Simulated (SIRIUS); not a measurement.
# SrC2 under changes of volume

One of the cells (19.089 Å³/atom); the others are scaled copies at fixed shape and fractional positions:

```xyz
3
Lattice="-2.0572 2.0572 3.3830 2.0572 -2.0572 3.3830 2.0572 2.0572 -3.3830" Properties=species:S:1:pos:R:3 pbc="T T T"
Sr    0.0000    0.0000    0.0000
C     0.0000    0.0000    3.9784
C     0.0000    0.0000    2.7876
```

| Property | Result |
| --- | --- |
| Program | SIRIUS 7.12.0 |
| Functional | PBEsol |
| Potentials or basis | PseudoDojo 0.4.1 PBEsol standard (scalar relativistic) |
| Cutoff | 1127 eV |
| Density cutoff | 4507 eV |
| k mesh | 9 × 9 × 9 |
| Occupations | fermi-dirac, width 0.05 eV |
| Spin | no spin polarisation |

```csv
volume (Å³/atom),energy over the lowest point (meV/atom),pressure (GPa),gap on the mesh (eV),largest force (eV/Å)
17.943,?,?,?,?
18.325,53.95,9.3,1.78,8.617
18.707,34.24,7.2,1.81,7.709
19.089,19.41,5.2,1.84,6.851
19.470,9.01,3.4,1.87,6.040
19.852,2.66,1.8,1.90,5.272
20.234,0.00,0.4,1.92,4.546
```

Q: What does the run at 17.943 Å³/atom give?

A: Energy over the lowest point 79.00 meV/atom; pressure 11.7 GPa; gap on the mesh 1.74 eV; largest force 9.578 eV/Å.

Worked out: A Birch-Murnaghan fit of order 3 (a polynomial in V^(-2/3)) to the other rows has its minimum at 20.34 Å³/atom, just outside them, with B0 = V·E''(V) = 74 GPa and B' = 3.7 at fixed shape and positions, which overstates the stiffness. It gives 78.98 meV/atom at 17.943 Å³/atom, against the run's 79.00, and -dE/dV = 11.7 GPa, against 11.7. A straight line through the other rows of the gap, of slope 1.44 eV per unit of ln V, extrapolates to 1.75 eV, against the run's 1.74.

Energies are extrapolated to zero smearing.

Caveats: an odd mesh through Γ misses points on the zone boundary, where band edges often lie; forces of over 1 eV/Å show positions far from the minimum, so gaps and moduli don't describe the material at rest. Spin-orbit coupling on Sr is left out.

Timing: 7 timed runs behind this (PBEsol single point; inputs of 3 atoms) needed 52 to 75 s of wall time each (median 67 s), on 4 threads of Intel Xeon Platinum 8375C (Ice Lake). The hosts were shared with other jobs, which can slow a run.
